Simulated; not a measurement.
# InRh (Pm-3m): notebook

The runs below take InRh through relaxation of cell and atoms, with PBE.

Program: an electronic-structure code. These are calculated values, not measurements. Logs are shortened: lines on timing, memory, paths and dates and some standing lists are left out, and cuts for length are marked.

**1. The structure**

The structure is cubic, space group Pm-3m (No. 221). The conventional cell has a = 3.196 Å, b = 3.196 Å, c = 3.196 Å, α = 90.00°, β = 90.00°, γ = 90.00°. In (site symmetry m-3m) is surrounded by 8 Rh at 2.77 Å. Rh (site symmetry m-3m) has 8 In at 2.77 Å as nearest neighbours.

**2. Relaxation of cell and atoms, PBE, target pressure 10 GPa, at which the enthalpy is minimised**

input.yaml

```yaml
crystal:
  lattice:
    - [3.196, 0.0, 0.0]
    - [0.0, 3.196, 0.0]
    - [0.0, 0.0, 3.196]
  atoms:
    - { symbol: In, position: [0.5, 0.5, 0.5] }
    - { symbol: Rh, position: [0.0, 0.0, 0.0] }
hamiltonian:
  xc: pbe
  pseudopotentials: { kind: paw }
kpoints:
  mp_grid: { grid: [8, 8, 8] }
scf:
  occupations: { method: fermi_dirac, width: 0.05 }
output:
  forces: true
  stress: true
  eigenvalues: true
relax:
  f_tol: 0.01
  max_steps: 40
  cell: { stress_tol: 0.05, p_target: 10.0 }
```

Potentials or basis: built-in PAW.

The run is started by

```sh
> dft run input.yaml --threads 2 --pin off --max-ram 5632MiB --backend cpu --events-out ev --progress --plain --runs-dir out
```

Output:

```text
Warning: RAYON_NUM_THREADS=2 ignored (pool sized by the plan → 2); use --threads N
Engine: dft, aarch64-unknown-linux-gnu
Pseudopotentials: kind: paw
Pseudopotential: In, paw, valence charge 13, recommended cutoff 420 eV (normal), In.paw
Pseudopotential: Rh, paw, valence charge 17, recommended cutoff 420 eV (normal), Rh.paw
Functional definition: PBE
  parameter kappa = 0.804
  parameter beta = 0.06672455060314922
  exchange = pbe_x(kappa = kappa, mu = beta*pi^2/3)
  correlation = pbe_c(beta = beta)
Crystal: 2 atoms, lattice volume = 32.645 Å³
Basis set: ecut = 420 eV, 619 PW (Γ), exchange–correlation on 48×48×48 points (8 copies of the dense FFT grid, shifted against one another)
Bands: 19, of which v1, the nominal top of the filled ones, is band 15 counted from 1 (14 counted from 0)
Symmetry: 48 space group operations
Space group: Pm-3m (ITA 221), of the structure as read, at distance tolerance 3.2e-5 Å
k-points: 35 of 512
Non-local potential: In, projectors of the file, l = 0: 2, l = 1: 2, l = 2: 2, l = 3: 2
Non-local potential: Rh, projectors of the file, l = 0: 3, l = 1: 2, l = 2: 2, l = 3: 1
PAW form: soft (Blöchl's): semilocal exchange-correlation on the pseudo side does not see the compensation charge
PAW one-centre angular grid: In, 590 points (default); XC on 64 Gauss nodes
PAW one-centre angular grid: Rh, 590 points (default); XC on 64 Gauss nodes
Initial density: superposition of atomic densities (neutral atoms: chi_scale 0, normalization atom), corrected by the library's trained network
Initial wavefunctions: pseudopotential atomic-orbital guess
Functional: x = pbe(κ = 0.804, μ = 0.2195149727645171), c = pbe(β = 0.06672455060314922)
SCF iter   1: F=—  HF=-12001.512433 eV  |F-HF|=—  |Δ(HF+E_count)|=         —  Δρ=1.44e-3  dr2=4.24e-4  ethr=1.77e-3  ⟨swp⟩=5.8  Hψ=2924  notcnv=0
preconditioner: auto → none  [metal: Δε(μ)=0.048 eV  Ē_g=13.746 eV  σ=0.050 eV  W_gap=0.24  n_scr=6 (ndim 8)  ℏωp=30.5 eV  f_vac=0.000  D(μ)=1.39/eV (n_scr^D=6)  sad-step TF]
SCF iter   2: F=—  HF=-12001.513092 eV  |F-HF|=—  |Δ(HF+E_count)|=   6.59e-4  Δρ=8.42e-4  dr2=1.83e-4  ethr=1.41e-6  ⟨swp⟩=3.0  Hψ=1619  notcnv=0
SCF iter   3: F=—  HF=-12001.513162 eV  |F-HF|=—  |Δ(HF+E_count)|=   6.98e-5  Δρ=1.82e-4  dr2=8.22e-6  ethr=6.09e-7  ⟨swp⟩=2.1  Hψ=1024  notcnv=0
SCF iter   4: F=—  HF=-12001.513150 eV  |F-HF|=—  |Δ(HF+E_count)|=   1.15e-5  Δρ=3.63e-5  dr2=1.83e-7  ethr=2.74e-8  ⟨swp⟩=2.0  Hψ=922  notcnv=0
iter 5 did not close the SCF: its close was put off for the readings that it lacked (scf_convergence_deferred on its scf_iter line)
SCF iter   5: F=-12001.513150 eV  HF=-12001.513150 eV  |F-HF|=3.49e-9  |Δ(HF+E_count)|=   1.88e-8  Δρ=9.99e-6  dr2=1.28e-8  ethr=6.11e-10  ⟨swp⟩=2.3  Hψ=1124  notcnv=0
SCF iter   6: F=-12001.513150 eV  HF=-12001.513150 eV  |F-HF|=9.82e-11  |Δ(HF+E_count)|=   4.88e-9  Δρ=1.48e-6  dr2=3.77e-10  ethr=4.28e-11  ⟨swp⟩=2.1  Hψ=2162  notcnv=0
SCF 1 converged in 6 iterations: F = -12001.513150 eV  dr2 = 3.77e-10
relax step   1: F+E_penalty+E_count = -12001.51315013 eV  Δ(F+E_penalty+E_count) = +0.000e0 eV  max|allowed force component| = 3.688e-29 eV/Å  Δτ_max = 0.0000 Å  P = +6.340 GPa  Ω = 32.645 Å³  (6 SCF iters, dr2 threshold 1.00e-7 eV, accepted)
Crystal: 2 atoms, lattice volume = 30.982 Å³
Initial density: handed on by an earlier stage of this run
Initial wavefunctions: those handed on with the density
iter 1 solved again at ethr=1.72e-5 eV; its pass at ethr=3.10e-3 eV (dr2=5.15e-3 eV) is discarded
SCF iter   1: F=—  HF=-12001.396035 eV  |F-HF|=—  |Δ(HF+E_count)|=         —  Δρ=3.82e-3  dr2=5.23e-3  ethr=1.72e-5  ⟨swp⟩=1.0  Hψ=3802  notcnv=0
preconditioner: auto → none  [metal: Δε(μ)=0.062 eV  Ē_g=14.157 eV  σ=0.050 eV  W_gap=0.30  n_scr=6 (ndim 8)  ℏωp=31.3 eV  f_vac=0.000  D(μ)=1.31/eV (n_scr^D=6)]
SCF iter   2: F=—  HF=-12001.395152 eV  |F-HF|=—  |Δ(HF+E_count)|=   8.83e-4  Δρ=1.13e-3  dr2=2.83e-4  ethr=1.72e-5  ⟨swp⟩=2.0  Hψ=789  notcnv=0
SCF iter   3: F=—  HF=-12001.395131 eV  |F-HF|=—  |Δ(HF+E_count)|=   2.01e-5  Δρ=3.21e-4  dr2=1.66e-5  ethr=9.45e-7  ⟨swp⟩=1.3  Hψ=685  notcnv=0
SCF iter   4: F=—  HF=-12001.395126 eV  |F-HF|=—  |Δ(HF+E_count)|=   5.30e-6  Δρ=2.85e-5  dr2=8.68e-8  ethr=5.54e-8  ⟨swp⟩=2.5  Hψ=1101  notcnv=0
iter 5 did not close the SCF: its close was put off for the readings that it lacked (scf_convergence_deferred on its scf_iter line)
SCF iter   5: F=-12001.395126 eV  HF=-12001.395126 eV  |F-HF|=8.73e-11  |Δ(HF+E_count)|=   9.29e-9  Δρ=9.24e-6  dr2=7.54e-9  ethr=2.89e-10  ⟨swp⟩=2.0  Hψ=971  notcnv=0
SCF iter   6: F=-12001.395126 eV  HF=-12001.395126 eV  |F-HF|=6.73e-11  |Δ(HF+E_count)|=   2.32e-9  Δρ=1.18e-6  dr2=1.17e-10  ethr=2.51e-11  ⟨swp⟩=1.7  Hψ=2161  notcnv=0
SCF 2 converged in 6 iterations: F = -12001.395126 eV  dr2 = 1.17e-10
relax step   2: F+E_penalty+E_count = -12001.39512616 eV  Δ(F+E_penalty+E_count) = +1.180e-1 eV  max|allowed force component| = 2.104e-30 eV/Å  Δτ_max = 0.0000 Å  P = +17.158 GPa  Ω = 30.982 Å³  energy of the carried Pulay correction = +1.135e-3 eV  (6 SCF iters, dr2 threshold 2.00e-7 eV, rejected (line search))
Crystal: 2 atoms, lattice volume = 32.063 Å³
iter 1 solved again at ethr=7.76e-6 eV; its pass at ethr=3.10e-3 eV (dr2=2.33e-3 eV) is discarded
SCF iter   1: F=—  HF=-12001.484778 eV  |F-HF|=—  |Δ(HF+E_count)|=         —  Δρ=2.49e-3  dr2=2.36e-3  ethr=7.76e-6  ⟨swp⟩=1.1  Hψ=4123  notcnv=0
preconditioner: auto → none  [metal: Δε(μ)=0.049 eV  Ē_g=13.883 eV  σ=0.050 eV  W_gap=0.24  n_scr=6 (ndim 8)  ℏωp=30.8 eV  f_vac=0.000  D(μ)=1.36/eV (n_scr^D=6)]
SCF iter   2: F=—  HF=-12001.484395 eV  |F-HF|=—  |Δ(HF+E_count)|=   3.83e-4  Δρ=7.55e-4  dr2=1.41e-4  ethr=7.76e-6  ⟨swp⟩=2.0  Hψ=767  notcnv=0
SCF iter   3: F=—  HF=-12001.484384 eV  |F-HF|=—  |Δ(HF+E_count)|=   1.01e-5  Δρ=2.05e-4  dr2=7.09e-6  ethr=4.69e-7  ⟨swp⟩=1.5  Hψ=693  notcnv=0
SCF iter   4: F=—  HF=-12001.484382 eV  |F-HF|=—  |Δ(HF+E_count)|=   2.12e-6  Δρ=1.77e-5  dr2=2.83e-8  ethr=2.36e-8  ⟨swp⟩=2.5  Hψ=1134  notcnv=0
SCF iter   5: F=—  HF=-12001.484382 eV  |F-HF|=—  |Δ(HF+E_count)|=   7.62e-7  Δρ=4.62e-6  dr2=2.85e-9  ethr=9.43e-11  ⟨swp⟩=2.0  Hψ=988  notcnv=0
SCF iter   6: F=—  HF=-12001.484382 eV  |F-HF|=—  |Δ(HF+E_count)|=  1.13e-10  Δρ=6.03e-7  dr2=1.13e-10  ethr=9.51e-12  ⟨swp⟩=2.0  Hψ=1009  notcnv=0
SCF iter   7: F=-12001.484382 eV  HF=-12001.484382 eV  |F-HF|=0.00e0  |Δ(HF+E_count)|=  3.27e-11  Δρ=9.72e-8  dr2=1.91e-12  ethr=1.00e-12  ⟨swp⟩=5.1  Hψ=2638  notcnv=0
SCF 3 converged in 7 iterations: F = -12001.484382 eV  dr2 = 1.91e-12
relax step   3: F+E_penalty+E_count = -12001.48438161 eV  Δ(F+E_penalty+E_count) = +2.877e-2 eV  max|allowed force component| = 2.682e-29 eV/Å  Δτ_max = 0.0000 Å  P = +9.766 GPa  Ω = 32.063 Å³  energy of the carried Pulay correction = +3.908e-4 eV  (7 SCF iters, accepted)
Crystal: 2 atoms, lattice volume = 32.026 Å³
iter 1 solved again at ethr=1.10e-8 eV; its pass at ethr=3.10e-3 eV (dr2=3.30e-6 eV) is discarded
SCF iter   1: F=—  HF=-12001.482106 eV  |F-HF|=—  |Δ(HF+E_count)|=         —  Δρ=8.78e-5  dr2=2.96e-6  ethr=1.10e-8  ⟨swp⟩=2.0  Hψ=3561  notcnv=0
preconditioner: auto → none  [metal: Δε(μ)=0.051 eV  Ē_g=13.891 eV  σ=0.050 eV  W_gap=0.25  n_scr=6 (ndim 8)  ℏωp=30.8 eV  f_vac=0.000  D(μ)=1.36/eV (n_scr^D=6)]
SCF iter   2: F=—  HF=-12001.482101 eV  |F-HF|=—  |Δ(HF+E_count)|=   4.73e-6  Δρ=2.58e-5  dr2=1.67e-7  ethr=9.86e-9  ⟨swp⟩=2.0  Hψ=768  notcnv=0
iter 3 did not close the SCF: its close was put off for the readings that it lacked (scf_convergence_deferred on its scf_iter line)
SCF iter   3: F=-12001.482101 eV  HF=-12001.482101 eV  |F-HF|=1.45e-9  |Δ(HF+E_count)|=   1.17e-8  Δρ=7.13e-6  dr2=8.93e-9  ethr=5.56e-10  ⟨swp⟩=1.3  Hψ=687  notcnv=0
iter 4 did not close the SCF: its close was put off for the readings that it lacked (scf_convergence_deferred on its scf_iter line)
SCF iter   4: F=-12001.482101 eV  HF=-12001.482101 eV  |F-HF|=1.82e-12  |Δ(HF+E_count)|=   1.09e-9  Δρ=5.94e-7  dr2=3.50e-11  ethr=2.98e-11  ⟨swp⟩=2.4  Hψ=1021  notcnv=0
iter 5 did not close the SCF: its close was put off for the readings that it lacked (scf_convergence_deferred on its scf_iter line)
SCF iter   5: F=-12001.482101 eV  HF=-12001.482101 eV  |F-HF|=5.46e-12  |Δ(HF+E_count)|=  1.82e-11  Δρ=1.84e-7  dr2=3.58e-12  ethr=1.00e-12  ⟨swp⟩=1.1  Hψ=682  notcnv=0
iter 6 did not close the SCF: its close was put off for the readings that it lacked (scf_convergence_deferred on its scf_iter line)
SCF iter   6: F=-12001.482101 eV  HF=-12001.482101 eV  |F-HF|=1.82e-12  |Δ(HF+E_count)|=  1.82e-12  Δρ=2.05e-8  dr2=1.26e-13  ethr=1.00e-12  ⟨swp⟩=1.0  Hψ=665  notcnv=0
SCF iter   7: F=-12001.482101 eV  HF=-12001.482101 eV  |F-HF|=1.82e-12  |Δ(HF+E_count)|=  1.82e-12  Δρ=4.12e-9  dr2=2.59e-15  ethr=1.00e-12  ⟨swp⟩=1.0  Hψ=1470  notcnv=0
SCF 4 converged in 7 iterations: F = -12001.482101 eV  dr2 = 2.59e-15
relax step   4: F+E_penalty+E_count = -12001.48210093 eV  Δ(F+E_penalty+E_count) = +2.281e-3 eV  max|allowed force component| = 2.524e-29 eV/Å  Δτ_max = 0.0000 Å  P = +9.999 GPa  Ω = 32.026 Å³  energy of the carried Pulay correction = +4.162e-4 eV  (7 SCF iters, dr2 threshold 1.37e-7 eV, accepted)
Initial wavefunctions: pseudopotential atomic-orbital guess (no wavefunctions were taken with the density)
iter 1 solved again at ethr=5.49e-9 eV; its pass at ethr=3.10e-3 eV (dr2=1.65e-6 eV) is discarded
SCF iter   1: F=—  HF=-12001.481659 eV  |F-HF|=—  |Δ(HF+E_count)|=         —  Δρ=5.63e-5  dr2=1.89e-7  ethr=5.49e-9  ⟨swp⟩=4.1  Hψ=5141  notcnv=0
SCF iter   2: F=—  HF=-12001.481655 eV  |F-HF|=—  |Δ(HF+E_count)|=   4.12e-6  Δρ=2.46e-5  dr2=3.16e-8  ethr=6.30e-10  ⟨swp⟩=2.2  Hψ=1173  notcnv=0
SCF iter   3: F=—  HF=-12001.481655 eV  |F-HF|=—  |Δ(HF+E_count)|=   2.89e-8  Δρ=5.48e-6  dr2=1.39e-9  ethr=1.05e-10  ⟨swp⟩=2.0  Hψ=1077  notcnv=0
SCF iter   4: F=—  HF=-12001.481655 eV  |F-HF|=—  |Δ(HF+E_count)|=   2.40e-9  Δρ=8.61e-7  dr2=1.15e-10  ethr=4.63e-12  ⟨swp⟩=2.0  Hψ=1178  notcnv=0
iter 5 did not close the SCF: its close was put off for the readings that it lacked (scf_convergence_deferred on its scf_iter line)
SCF iter   5: F=-12001.481655 eV  HF=-12001.481655 eV  |F-HF|=7.28e-12  |Δ(HF+E_count)|=  4.00e-11  Δρ=2.45e-7  dr2=5.77e-12  ethr=1.00e-12  ⟨swp⟩=1.0  Hψ=665  notcnv=0
SCF iter   6: F=-12001.481655 eV  HF=-12001.481655 eV  |F-HF|=1.82e-12  |Δ(HF+E_count)|=  7.28e-12  Δρ=8.61e-9  dr2=8.89e-15  ethr=1.00e-12  ⟨swp⟩=4.0  Hψ=2714  notcnv=0
SCF 5 converged in 6 iterations: F = -12001.481655 eV  dr2 = 8.89e-15
relax step   5: F+E_penalty+E_count = -12001.48165531 eV  Δ(F+E_penalty+E_count) = +4.456e-4 eV  max|allowed force component| = 4.996e-30 eV/Å  Δτ_max = 0.0000 Å  P = +10.007 GPa  Ω = 32.026 Å³  stress off target by 7.16e-3 GPa  SCF on the basis re-selected at this cell (its energy is not comparable with the rows above)  (6 SCF iters)
basis re-selected at this cell: Δ(F+E_penalty+E_count) = +4.456e-4 eV, ΔP = +0.009 GPa vs the last step (what re-selecting the basis moved, of the pressure what is left beyond the Pulay correction that the steps carried, after the strain that the cell walked since its last selection, with what the two solves' SCF thresholds leave and, on support functions, any second-order correction that the steps lacked; it is no measure of the basis error at this ecutwfc). This SCF's stress stands 7.16e-3 GPa from its target on what of the cell is left free (relax.cell.stress_tol is 5.00e-2 GPa) and its largest allowed force component is 5.00e-30 eV/Å (relax.f_tol is 1.00e-2 eV/Å): within both
SCF converged after 6 iterations
Free energy (F): -12001.481655 eV
Harris-Foulkes:  -12001.481655 eV  (|F-HF|=1.82e-12)
Internal energy: -12001.471319 eV  (E = F + TS)
E sigma→0 (E₀):  -12001.476487 eV
Entropy (-TS):   -0.010336 eV (-5.168 meV/atom)
Fermi energy:    18.695414 eV
--- Per-component energies (eV) ---
  E_band       = -61.269477
  E_kinetic    = 824.370673
  E_local      = -2583.560749  (includes V_loc(G=0)·N_el)
  E_nonlocal   = 725.413801
  E_hartree    = 966.543047
  E_xc         = -439.023940
  E_vxc        = -380.519864  (∫ρ·V_xc dr)
  E_paw        = -7745.410055  (= ΣΔE_a)
  E_vpaw       = -580.060339  (= ΣTr[D̂ρ^β])
  E_aug_tail   = 0.000911  (compensation charges beyond the density's cutoff)
  E_ewald      = -3749.805008
  E_smearing   = -0.010336  (= −TS)
  E_closure    = -0.000000  (closes the sum)
  Σ components = -12001.481655   (vs F -12001.481655, Δ=0.00e0)
--- Forces (eV/Å), atoms counted from 1 ---
  atom   1  In     0.00000000     0.00000000    -0.00000000
  atom   2  Rh    -0.00000000    -0.00000000    -0.00000000
  max |Σ_I F_I| component: 6.84e-30 eV/Å
--- Stress (GPa, compression-positive) ---
       10.007155       0.000000      -0.000000
        0.000000      10.007155      -0.000000
       -0.000000      -0.000000      10.007155
  P = ⅓ Tr σ = 10.0072 GPa (100.072 kbar)
--- Band table (eV; the first three rows and the last of 35) ---
  k-point 0: bands = ["-59.5398", "-27.4641", "-27.4641", "-27.4641", "3.5829", "3.5829", "4.1151", "4.1151", "4.1151", "8.0573", "15.1882", "15.1882", "17.4106", "17.4106", "17.4106", "23.3181", "23.3181", "23.3181", "29.9682"]
  k-point 1: bands = ["-59.5392", "-27.4749", "-27.4633", "-27.4633", "3.5955", "3.6496", "4.0965", "4.0965", "4.1219", "8.3296", "15.1850", "15.2172", "17.1307", "17.1307", "17.3924", "21.9415", "23.9314", "23.9314", "30.1736"]
  k-point 2: bands = ["-59.5377", "-27.5010", "-27.4616", "-27.4616", "3.6262", "3.8100", "4.0519", "4.0519", "4.1381", "9.1381", "15.0328", "15.1770", "16.5781", "16.5781", "17.3482", "19.8763", "25.4834", "25.4834", "29.6373"]
  k-point 34: bands = ["-59.5276", "-27.5230", "-27.5230", "-27.5230", "3.7817", "3.7817", "3.7817", "4.3954", "4.3954", "13.7570", "13.7570", "13.7570", "18.2014", "18.2014", "19.0699", "23.0129", "23.0129", "23.0129", "24.4569"]
--- Relaxed structure (4 steps of the walk, 3 accepted, 1 SCFs on fresh bases) ---
  F+E_penalty+E_count = -12001.48165531 eV   max|allowed force component| = 4.996e-30 eV/Å   (the final SCF, on the basis selected at the relaxed cell)
  cell:  # Å, volume = 32.0256 Å³
    - [3.175647799567083, 4.4135894558874153e-35, -1.2438297557500897e-34]
    - [4.4135894558874153e-35, 3.175647799567083, 0.0]
    - [-1.2438297557500897e-34, 0.0, 3.175647799567083]
  atoms:
    - { symbol: In, position: [0.49999999999999994, 0.49999999999999994, 0.49999999999999994] }
    - { symbol: Rh, position: [-3.653781978318776e-47, 1.4272585852807717e-48, 1.1418068682246174e-48] }
```

Wall time 3.8 s (2 threads of Arm Neoverse V2, shared host); peak memory 0.31 GiB.

What came out:

- Free energy: -12001.4817 eV
- Relaxed volume: 16.01 Å³/atom
- Relaxed cell: a = 3.176 Å, b = 3.176 Å, c = 3.176 Å, α = 90.00°, β = 90.00°, γ = 90.00°
- Space group after relaxing (to 0.05 Å): Pm-3m (No. 221)
- Energy change on relaxing (the enthalpy is what falls): +15.7 meV/atom
- Ionic steps: 4
- Pressure after relaxing: 10.0 GPa
- Band gap on the k mesh: none (metal or under the smearing width)

The path:
| step | energy change (eV) | largest force (eV/Å) | volume (Å³) |
| --- | --- | --- | --- |
| 1 | 0.0000 | 0.0000 | 32.65 |
| 2 | 0.0288 | 0.0000 | 32.06 |
| 3 | 0.0310 | 0.0000 | 32.03 |
| 4 | 0.0315 | 0.0000 | 32.03 |

Final structure:
```cif
data_structure
_symmetry_space_group_name_H-M 'P 1'
_symmetry_Int_Tables_number 1
_cell_length_a 3.1756
_cell_length_b 3.1756
_cell_length_c 3.1756
_cell_angle_alpha 90.000
_cell_angle_beta 90.000
_cell_angle_gamma 90.000
_cell_volume 32.03
loop_
_atom_site_label
_atom_site_type_symbol
_atom_site_fract_x
_atom_site_fract_y
_atom_site_fract_z
_atom_site_occupancy
In1 In 0.50000 0.50000 0.50000 1
Rh1 Rh 0.00000 0.00000 0.00000 1
```

Levels at points of the mesh, in eV from the Fermi level:
```
              k point  band 13  band 14  band 15  band 16  band 17  band 18
   (0.00, 0.00, 0.00)    -1.28    -1.28    -1.28     4.62     4.62     4.62
  (0.00, 0.00, -0.50)    -2.73    -2.73    -1.41     0.03    10.16    10.97
 (0.00, -0.50, -0.50)    -2.42    -1.86    -1.86    -0.56     3.03     3.72
(-0.50, -0.50, -0.50)    -0.49    -0.49     0.37     4.32     4.32     4.32
```

Caveat: the plane-wave basis is chosen anew once the cell has moved, so the energies of steps on either side of that aren't comparable.

(Continued in part 2 of 2.)
